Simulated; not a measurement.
Runs of the program on ZnO (zincite). Symmetry: P6_3mc, No. 186, hexagonal system. Conventional cell: a = 3.249 Å, b = 3.249 Å, c = 5.206 Å, α = 90.00°, β = 90.00°, γ = 120.00°. Zn (site symmetry 3m) is surrounded by 4 O at 1.97 to 1.98 Å. Around O (site symmetry 3m) lie 4 Zn at 1.97 to 1.98 Å.

| task | level | cell | k mesh | cutoff (eV) | smearing | points for each segment of the path | mesh quality | gap on the mesh (eV) | pressure (GPa) | V0 of scaled cells (Å³/atom) | relaxed volume (Å³/atom) | B0 (GPa) | largest force (eV/Å) |
| --- | --- | --- | --- | --- | --- | --- | --- | --- | --- | --- | --- | --- | --- |
| equation of state | r2SCAN+rVV10 | as given | 9 × 9 × 5 | 500 | fermi-dirac 0.05 eV | - | not flagged | - | - | 11.70 | - | 154 | - |
| equation of state | PBE | as given | 9 × 9 × 5 | 420 | fermi-dirac 0.05 eV | - | not flagged | - | - | (b) | - | 129 | - |
| relaxation of cell and atoms | RPBE | relaxed | 9 × 9 × 5 | 420 | fermi-dirac 0.05 eV | - | not flagged | 0.80 | 0.0 | - | 12.76 | - | - |
| phonons | PBE | as given | 7 × 7 × 4 | 420 | fixed | - | not flagged | 0.80 | - | - | - | - | - |
| relaxation of cell and atoms | wPBEh | relaxed | 5 × 5 × 3 | 420 | fermi-dirac 0.05 eV | - | coarse | 2.43 | 0.0 | - | 11.92 | - | - |
| band structure | BHLYP | as given | 5 × 5 × 3 | 420 | fermi-dirac 0.05 eV | 4 | coarse | 5.93 | - | - | - | - | 0.08 |
| band structure | PBE | as given | 5 × 5 × 3 | 420 | fermi-dirac 0.05 eV | 14 | coarse | 0.80 | 4.9 | - | - | - | 0.07 |
| single point | r2SCAN+rVV10 | as given | 9 × 9 × 5 | 500 | gaussian 0.1 eV | - | not flagged | 1.18 | (a) | - | - | - | 0.07 |
| band structure | revPBE | as given | 9 × 9 × 5 | 420 | fermi-dirac 0.05 eV | 14 | not flagged | 0.88 | 8.3 | - | - | - | 0.07 |
| band structure | r2SCAN | as given | 5 × 5 × 3 | 500 | fermi-dirac 0.05 eV | 14 | coarse | 1.23 | (c) | - | - | - | 0.07 |
| band structure | RPBE | as given | 9 × 9 × 5 | 420 | fermi-dirac 0.05 eV | 14 | not flagged | 0.90 | (d) | - | - | - | 0.08 |
| relaxation of cell and atoms | exchange-only PBE | relaxed | 9 × 9 × 5 | 420 | fermi-dirac 0.05 eV | - | not flagged | 0.63 | 0.0 | - | 13.90 | - | - |

Alike in all rows: potentials or basis built-in PAW; no spin polarisation.

**Question.** Fill in the values left out.

**Answer.** (a) -2.5; (b) 12.33; (c) -1.1; (d) 9.5.

Caveats: some runs use coarse meshes; the PAW data sets come from PBE, with cores solved anew for the run's functional, which leaves a small shift of forces and pressure (some runs); the potentials were made for another functional, which shifts forces and pressure (some runs); the plane-wave basis is chosen anew once the cell has moved, so the energies of steps on either side of that aren't comparable (some runs); odd divisions of the mesh miss points on the zone boundary, where band edges often lie, so the gap on the mesh can be too wide (some runs); the cell was scaled at fixed shape and fractional positions, which overstates the stiffness of a crystal with free parameters, most of all of layers and chains (some runs); the volume moved by over 15 % (some runs); the volume moved by +17 % from the deposited cell, more than functionals usually miss (some runs).

A k mesh can miss the band edges.

Not every run made on this cell is shown here.

Run times: 12 timed runs behind this took 5.3 s to 2 min of wall time each (median 20 s), on 1 to 2 threads of various AMD EPYC, Arm Neoverse and Intel Xeon processors. Among them: PBE band structure, 5.3 s on one thread; revPBE band structure, 11 s on 2 threads; RPBE band structure, 15 s on 2 threads; wPBEh cell relaxation, 31 s on 2 threads; RPBE cell relaxation, 39 s on 2 threads; BHLYP band structure, 2 min on 2 threads. Launch command of the longest: `dft run input.yaml --threads 2 --pin off --max-ram 5632MiB --backend cpu --events-out ev --progress --plain --runs-dir out`. The times give a sense of scale, and aren't a controlled comparison. The hosts were shared with other jobs. The program was a development build.
